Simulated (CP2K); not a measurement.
An input for CP2K 2026.2 (SnSb):

Contents of snsb_pdos.inp:

```
&GLOBAL
  PROJECT snsb_pdos
  RUN_TYPE ENERGY_FORCE
  PRINT_LEVEL LOW
&END GLOBAL
&FORCE_EVAL
  METHOD QS
  STRESS_TENSOR ANALYTICAL
  &DFT
    BASIS_SET_FILE_NAME BASIS_MOLOPT_UZH
    POTENTIAL_FILE_NAME GTH_POTENTIALS
    &MGRID
      CUTOFF 450
      REL_CUTOFF 60
      NGRIDS 4
    &END MGRID
    &QS
      METHOD GPW
      EPS_DEFAULT 1.0E-9
    &END QS
    &KPOINTS
      SCHEME MONKHORST-PACK 8 8 8
      GAMMA_CENTERED T
      SYMMETRY T
      SYMMETRY_BACKEND SPGLIB
    &END KPOINTS
    &SCF
      SCF_GUESS ATOMIC
      EPS_SCF 1.0E-6
      MAX_SCF 100
      ADDED_MOS 10
      CHOLESKY OFF
      EPS_EIGVAL 1.0E-7
      &DIAGONALIZATION ON
        ALGORITHM STANDARD
      &END DIAGONALIZATION
      &MIXING ON
        METHOD BROYDEN_MIXING
        ALPHA 0.4
        BETA 1.5
        NBUFFER 8
      &END MIXING
      &SMEAR ON
        METHOD FERMI_DIRAC
        ELECTRONIC_TEMPERATURE [K] 300.557
      &END SMEAR
    &END SCF
    &XC
      &XC_FUNCTIONAL
        &LDA_X
        &END LDA_X
        &LDA_C_PW
        &END LDA_C_PW
      &END XC_FUNCTIONAL
      &VDW_POTENTIAL
        POTENTIAL_TYPE PAIR_POTENTIAL
        &PAIR_POTENTIAL
          TYPE DFTD3
          REFERENCE_FUNCTIONAL LDA
          PARAMETER_FILE_NAME dftd3.dat
          R_CUTOFF 20
          D3_REFERENCE_CODE T
        &END PAIR_POTENTIAL
      &END VDW_POTENTIAL
    &END XC
    &PRINT
      &KPOINTS ON
      &END KPOINTS
      &MULLIKEN ON
      &END MULLIKEN
      &MO ON
        ENERGIES T
        OCCUPATION_NUMBERS T
        &EACH
          QS_SCF 0
        &END EACH
        ADD_LAST NUMERIC
      &END MO
      &DOS ON
        &PDOS
          COMPONENTS F
        &END PDOS
        &CURVE
          ENERGY_UNIT EV
          ENERGY_ZERO ABSOLUTE
          &BROADEN
            TYPE GAUSSIAN
            WIDTH [eV] 0.2
          &END BROADEN
        &END CURVE
        DELTA_E 0.001837
      &END DOS
    &END PRINT
  &END DFT
  &SUBSYS
    &CELL
      CELL_FILE_NAME SnSb.xyz
      CELL_FILE_FORMAT EXTXYZ
      PERIODIC XYZ
    &END CELL
    &TOPOLOGY
      COORD_FILE_NAME SnSb.xyz
      COORD_FILE_FORMAT XYZ
      USE_ELEMENT_AS_KIND T
    &END TOPOLOGY
    &KIND Sb
      BASIS_SET TZVP-MOLOPT-PBE-GTH-q5
      POTENTIAL GTH-PADE-q5
    &END KIND
    &KIND Sn
      BASIS_SET TZVP-MOLOPT-PBE-GTH-q14
      POTENTIAL GTH-PBE-q14
      POTENTIAL_FILE_NAME POTENTIAL_UZH
    &END KIND
    &PRINT
      &ATOMIC_COORDINATES ON
      &END ATOMIC_COORDINATES
      &CELL ON
      &END CELL
    &END PRINT
  &END SUBSYS
  &PRINT
    &FORCES ON
    &END FORCES
    &STRESS_TENSOR ON
    &END STRESS_TENSOR
  &END PRINT
&END FORCE_EVAL
```

Contents of SnSb.xyz:

```xyz
2
Lattice="4.3345645687 0.0000000000 0.0000000000 2.1672822843 3.7538430308 0.0000000000 2.1672822843 1.2512810103 3.5391571501" Properties=species:S:1:pos:R:3 pbc="T T T"
Sb     4.3345645686      2.5025620206      1.7695785750
Sn     0.0000000000      0.0000000000      0.0000000000
```

Potentials or basis: GTH_POTENTIALS Sb GTH-PADE-q5; POTENTIAL_UZH Sn GTH-PBE-q14; TZVP-MOLOPT-PBE-GTH basis.

Command:

```sh
$ OMP_NUM_THREADS=1 cp2k.psmp -i snsb_pdos.inp -o snsb_pdos.out
```

Q: Does this run start?

A: The run stopped without a result. It printed:

snsb_pdos.out:

```text

 CP2K| version string:                                       CP2K version 2026.2
 CP2K| Input file name                                             snsb_pdos.inp

 GLOBAL| Force Environment number                                              1
 GLOBAL| Basis set file name                                    BASIS_MOLOPT_UZH
 GLOBAL| Potential file name                                      GTH_POTENTIALS
 GLOBAL| MM Potential file name                                     MM_POTENTIAL
 GLOBAL| Coordinate file name                                           SnSb.xyz
 GLOBAL| Method name                                                        CP2K
[... 41 lines left out ...]
 *******************************************************************************
 *   ___                                                                       *
 *  /   \                                                                      *
 * [ABORT]                                                                     *
 *  \___/              Functional 'LDA' not found in s-dftd3 library           *
 *    |                                                                        *
 *  O/|                                                                        *
 * /| |                                                                        *
 * / \                                             qs_dispersion_pairpot.F:226 *
 *******************************************************************************

 ===== Routine Calling Stack =====

            4 dftd3_param_from_library
            3 qs_dispersion_pairpot_init
            2 qs_init_subsys
            1 CP2K
```

Time and hardware: the CP2K run behind this (2 atoms in its input) lasted 0.25 s of wall time on one thread of Arm Neoverse V2. The host was shared with other jobs.
